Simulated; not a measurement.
## Two runs on MnAu

Structure from Materials Project entry mp-12674 (possibly hypothetical), not relaxed further.

First run: DFT, r2SCAN, all-electron LAPW, scalar-relativistic.

Command: `dft run input.yaml --threads 1 --pin off --max-ram 3072MiB --backend cpu --events-out ev --progress --plain --runs-dir out` The run took about 67 s on 1 thread of a shared machine.

```yaml
crystal:
  lattice:
    - [3.20775807, 0.0, 0.0]
    - [0.0, 3.20775807, 0.0]
    - [0.0, 0.0, 3.20775807]
  atoms:
    - { symbol: Mn, position: [0.5, 0.5, 0.5], spin: 4.0 }
    - { symbol: Au, position: [0.0, 0.0, 0.0] }
magnetization:
  spin_polarized: true
kpoints:
  mp_grid: { grid: [13, 13, 13] }
scf:
  occupations: { method: tetrahedron }
hamiltonian:
  xc: r2scan
  pseudopotentials: { kind: all_electron, lapw: { basis_error: 0.001 } }
output:
  forces: true
  stress: true
  eigenvalues: true
```

Result: converged; pressure 0.48 GPa; moment 4.33 μB; 15 SCF iterations.

Spin–orbit coupling is left out, though it moves levels of the heavy atoms by tenths of an eV or more.

A second run of a changed input logged this at its end:

```
  Σ components = -548809.465311   (vs F -548809.465311, Δ=0.00e0)
  Basis errors (estimates in eV, not in F): energy 4.7e-4 per atom: plane waves 4.1e-4 (2.1e-4 summed), levels above the bands 0.0e0, relativity 2.0e-6, radial functions 5.2e-5, core shells 1.8e-6; eigenvalues (radial functions only) 3.1e-6; not estimated: angular momenta, meshes, grids; target (lapw.basis_error) 1.0e-3; muffin-tin radii Mn 1.072 Å, Au 1.150 Å
--- Forces (eV/Å), atoms counted from 1 ---
  atom   1  Mn    -0.00000000     0.00000000     0.00000000
  atom   2  Au    -0.00000000     0.00000000    -0.00000000
  max |Σ_I F_I| component: 1.37e-29 eV/Å
--- Stress (GPa, compression-positive) ---
      370.456800       0.000000       0.000000
        0.000000     370.456800       0.000000
        0.000000       0.000000     370.456800
  P = ⅓ Tr σ = 370.4568 GPa (3704.568 kbar)
--- Band table (eV; the first three rows and the last of 168) ---
  k-point 0 ↑: bands = ["-511.9673", "-511.9673", "-511.9673", "-288.0054", "-288.0054", "-288.0054", "-287.9578", "-287.9578", "-68.6141", "-40.1926", "-39.9262", "-39.8938", "-39.8938", "-39.8938", "-39.8662", "-39.8662", "-39.8662", "-19.4477", "-19.4477", "-19.4477", "-7.6438", "-7.6438", "-7.6438", "27.3881", "28.9936", "28.9936", "35.1774", "35.1774", "35.1774", "41.1970", "41.1970", "43.9525", "43.9525", "43.9525", "53.3332", "53.3332", "53.3332", "62.5778", "62.5778", "62.5778", "66.3581"]
  k-point 1 ↑: bands = ["-511.9673", "-511.9673", "-511.9673", "-288.0054", "-288.0054", "-288.0054", "-287.9578", "-287.9578", "-68.6124", "-40.1916", "-39.9262", "-39.8938", "-39.8937", "-39.8937", "-39.8662", "-39.8662", "-39.8661", "-19.4732", "-19.4434", "-19.4434", "-7.6717", "-7.6466", "-7.6466", "27.5913", "29.0752", "29.1825", "35.1209", "35.1209", "35.2396", "40.9979", "41.2658", "43.6006", "43.6006", "43.8396", "52.6923", "53.9268", "53.9268", "62.3183", "62.8771", "62.8771", "66.3575"]
  k-point 2 ↑: bands = ["-511.9673", "-511.9673", "-511.9673", "-288.0054", "-288.0054", "-288.0054", "-287.9578", "-287.9578", "-68.6077", "-40.1889", "-39.9263", "-39.8939", "-39.8935", "-39.8935", "-39.8660", "-39.8660", "-39.8656", "-19.5436", "-19.4317", "-19.4317", "-7.7485", "-7.6543", "-7.6543", "28.1386", "29.3124", "29.7686", "34.9680", "34.9680", "35.4196", "40.4429", "41.4556", "42.7738", "42.7738", "43.5205", "51.1009", "55.4614", "55.4614", "61.8158", "63.7460", "63.7460", "65.9441"]
  k-point 83 ↓: bands = ["-511.9673", "-511.9673", "-511.9673", "-288.0054", "-288.0054", "-288.0054", "-287.9578", "-287.9578", "-68.5298", "-40.1124", "-39.8917", "-39.8917", "-39.8917", "-39.8860", "-39.8688", "-39.8688", "-39.8688", "-19.8180", "-19.8150", "-19.8150", "-8.0425", "-8.0425", "-8.0347", "31.3614", "31.4571", "31.4571", "37.0435", "37.0435", "37.2683", "39.1737", "39.1737", "43.2769", "43.2769", "51.9813", "53.6028", "53.6028", "54.0476", "55.5750", "57.3620", "57.3620", "58.0000"]
```

Question: What was wrong with the input?

Answer: A lattice far too small, by this change (others could give a like log):
```diff
@@ -1,7 +1,7 @@
 crystal:
   lattice:
-    - [3.20775807, 0.0, 0.0]
-    - [0.0, 3.20775807, 0.0]
-    - [0.0, 0.0, 3.20775807]
+    - [2.56620646, 0.0, 0.0]
+    - [0.0, 2.56620646, 0.0]
+    - [0.0, 0.0, 2.56620646]
   atoms:
     - { symbol: Mn, position: [0.5, 0.5, 0.5], spin: 4.0 }
@@ -13,4 +13,5 @@
 scf:
   occupations: { method: tetrahedron }
+  max_iter: 75
 hamiltonian:
   xc: r2scan
```
